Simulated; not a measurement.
# CsO (Immm): a single-point run

The task is a single-point run on CsO (Immm). The structure is shown as the input types it.

Method: DFT PBE, scalar-relativistic, plane waves, PAW.

1 further run of the same task is left out (it didn't finish). Runs told in other sessions of the task aren't counted.

## (1) The starting structure

It takes space group Immm (No. 71, orthorhombic). The conventional cell has a = 4.378 Å, b = 6.587 Å, c = 7.643 Å, α = 90.00°, β = 90.00°, γ = 90.00°. Cs (site symmetry mm2) has 6 O at 2.97 to 3.21 Å in its first shell of neighbours. O (site symmetry m2m) has 1 O at 1.51 Å in its first shell of neighbours.

Coordinates:

```xyz
4
Lattice="-2.1888 3.2936 3.8215 2.1888 -3.2936 3.8215 2.1888 3.2936 -3.8215" Properties=species:S:1:pos:R:3 pbc="T T T"
Cs    0.0000    0.0000    1.9650
Cs    0.0000    0.0000    5.6780
O     0.0000    4.0481    0.0000
O     0.0000    2.5390    0.0000
```

## (2) The run

The input, input.yaml:

```yaml
crystal:
  lattice:
    - [-2.1887714847, 3.2935625023, 3.8214922319]
    - [2.1887714847, -3.2935625023, 3.8214922319]
    - [2.1887714847, 3.2935625023, -3.8214922319]
  atoms:
    - { symbol: Cs, position: [0.2571011124, 0.2571011124, 0.0] }
    - { symbol: Cs, position: [0.7428988876, 0.7428988876, 0.0] }
    - { symbol: O, position: [0.6145541855, 0.0, 0.6145541855] }
    - { symbol: O, position: [0.3854458145, 0.0, 0.3854458145] }
basis:
  ecutwfc: "80 eV"
  ecutrho_ratio: 4
kpoints:
  mp_grid: { grid: [10, 10, 10] }
hamiltonian:
  xc: pbe
scf:
  occupations: { method: gaussian, width: 0.05 }
  max_iter: 60
output:
  forces: true
  stress: true
```

Command:

```console
> dft run input.yaml --threads 2 --pin off --max-ram 2662MiB --backend cpu --events-out ev --progress --plain --runs-dir out
```

Q: Will this input give a usable result? If not, why, and what should change?

The run converged and reported no error, with warnings (cutoff below recommended). It gives a largest force of 2.3 eV/Å, which is large; a structure far from rest gives such values too, whatever the setting.

Look at the input: basis.ecutwfc is 80 eV. The cutoff lies far under what these potentials need. The potentials' recommended cutoff is 420 eV.

To check: set basis.ecutwfc to 420.

Cost: of two timed runs behind this (inputs of 4 atoms), the shorter took 1.9 s of wall time and the longer 60 s, on 2 threads of Arm Neoverse V2. Of these: PBE single point, 60 s. The hosts were shared with other jobs. The program was a development build.
